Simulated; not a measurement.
# HgSe (F-43m): charge-density difference against the sublattices from a Python script

Wanted for HgSe (F-43m): a charge-density difference against the sublattices.

Program: an electronic-structure code, driven from Python. Level of theory: DFT PBEsol, plane waves, PAW. These are calculated values, not measurements.

### 1 Starting point

Symmetry: F-43m, No. 216, cubic system. Conventional cell: a = 6.078 Å, b = 6.078 Å, c = 6.078 Å, α = 90.00°, β = 90.00°, γ = 90.00°. Around Hg (site symmetry -43m) lie 4 Se at 2.63 Å. Se (site symmetry -43m) is surrounded by 4 Hg at 2.63 Å.

No structure file is read: the coordinates are typed or built in the script.

### 2 The script

drho_hgse.py reads:

```python
"""Density of HgSe less that of its sublattices."""

import logging
import sys

import dft
import numpy as np

logging.basicConfig(stream=sys.stdout, format="[%(levelname)s] %(message)s")
log = logging.getLogger("dft_job")
log.setLevel(logging.INFO)

VECTORS = np.array([
    [0.0, 3.039, 3.039],
    [3.039, 0.0, 3.039],
    [3.039, 3.039, 0.0],
])
SITES = [
    ("Hg", (0.0, 0.0, 0.0)),
    ("Se", (0.25, 0.25, 0.25)),
]


def on_lattice(cell):
    crystal = dft.Crystal(lattice=dft.Lattice.of(cell))
    for symbol, position in SITES:
        crystal = crystal.atom(symbol, position)
    return crystal

# one cutoff and one grid for all runs, so that the fields can be subtracted
def solve(crystal):
    return (
        crystal.calculation()
        .functional(dft.Functional.PBESOL)
        .occupations("cold")
        .basis(460, grid_basis="typed")
        .kpoints(5, 5, 5)
        .density()
        .run(threads=1)
    )


whole = solve(on_lattice(VECTORS))
difference = whole.density().channels[0].density_e_per_ang3.copy()
binding = whole.report["free_energy_ev"]
for element in ["Hg", "Se"]:
    part = dft.Crystal(lattice=dft.Lattice.of(VECTORS))
    for symbol, position in SITES:
        if symbol == element:
            part = part.atom(symbol, position)
    alone = solve(part)
    difference -= alone.density().channels[0].density_e_per_ang3
    binding -= alone.report["free_energy_ev"]
    log.info(f"{element} sublattice: {alone.report['n_electrons']:g} electrons, {alone.report['n_iterations']} iterations")

voxel = abs(np.linalg.det(VECTORS)) / difference.size
log.info(f"energy of the crystal less its unpolarised sublattices: {binding / len(SITES):.4f} eV/atom")
log.info(f"net charge of the difference {difference.sum() * voxel:.5f} e, charge moved {0.5 * np.abs(difference).sum() * voxel:.3f} e")
log.info(f"extremes {difference.min():.4f} and {difference.max():.4f} e/A^3")
for (symbol, position) in SITES:
    index = tuple(int(round(p * n)) % n for p, n in zip(position, difference.shape))
    log.info(f"  change of the pseudo-density at the grid point nearest {symbol}: {difference[index]:+.4f} e/A^3")
profile = difference.mean(axis=(0, 1))
print("planar mean along the third vector:", np.round(profile[:: max(len(profile) // 12, 1)], 4))
```

### 3 What the engine is handed

The package turns the script's settings into the engine's input (first run):

```yaml
crystal:
  lattice:
    - [0.0, 3.039, 3.039]
    - [3.039, 0.0, 3.039]
    - [3.039, 3.039, 0.0]
  atoms:
    - { symbol: Hg, position: [0.0, 0.0, 0.0] }
    - { symbol: Se, position: [0.25, 0.25, 0.25] }
basis:
  ecutwfc: 460.0
  fft_grid_basis: typed
kpoints:
  mp_grid:
    grid: [5, 5, 5]
hamiltonian:
  xc: pbesol
scf:
  occupations:
    method: cold
output:
  write_density: true
```

### 4 The run

The run is started by

```console
$ python drho_hgse.py
```

The program printed:

```text
[INFO] Hg sublattice: 20 electrons, 5 iterations
[INFO] Se sublattice: 16 electrons, 6 iterations
[INFO] energy of the crystal less its unpolarised sublattices: -1.7876 eV/atom
[INFO] net charge of the difference -0.00000 e, charge moved 0.393 e
[INFO] extremes -0.3506 and 0.0918 e/A^3
[INFO]   change of the pseudo-density at the grid point nearest Hg: -0.3506 e/A^3
[INFO]   change of the pseudo-density at the grid point nearest Se: -0.0304 e/A^3
planar mean along the third vector: [-0.0026  0.0047  0.0065  0.0056  0.0044  0.0022  0.0016  0.0037  0.006
  0.0059  0.0025 -0.0038 -0.0106 -0.0119 -0.0078 -0.0062]
```

Wall time 3.5 s (1 thread of Arm Neoverse V1, shared host); peak memory 0.36 GiB.

### 5 Inputs of later runs

The engine's inputs for the other runs:

Run 2, against run 1:

```diff
@@ -8 +7,0 @@
-    - { symbol: Se, position: [0.25, 0.25, 0.25] }
```

Run 3, against run 1:

```diff
@@ -7 +6,0 @@
-    - { symbol: Hg, position: [0.0, 0.0, 0.0] }
```

### 6 Run by run

One row for each of the 3 runs:

| run | system | space group | energy (eV/atom) | volume (Å³/atom) | SCF cycles | CPU time (s) |
| --- | --- | --- | --- | --- | --- | --- |
| 1 | HgSe (2 atoms) | F-43m | -9546.3007 | 28.07 | 6 | 1.3 |
| 2 | Hg (1 atom) | Fm-3m | -13667.5859 | 56.13 | 5 | 0.68 |
| 3 | Se (1 atom) | Fm-3m | -5421.4402 | 56.13 | 6 | 0.63 |

Energies are free energies F = E - TS of the smeared occupations. Totals carry meaning only in balanced differences at one level of theory.

### 7 Results

| quantity | value |
| --- | --- |
| charge moved | 0.393 e |
| crystal less its sublattices | -1.7876 eV/atom |
| runs compared | 3 |

All 3 runs converged (5 to 6 cycles). Reading the output:
- Cold and Methfessel-Paxton smearing aren't meant for a gap as narrow as their width.
- The mesh is modest for a metal, so energies are good to some meV an atom at best, and derived values to several per cent.
- Spin-orbit coupling, which matters for elements this heavy, is left out.
- Densities and potentials on the grid are those of the valence electrons, and inside the cores they hang on the potentials used.
- The structure is a deposited one; the phase is the one named, whichever is stable at ambient conditions.
- The fields are smooth valence densities, so values at the nuclei aren't all-electron ones; the sublattices are artificial, unpolarised references.
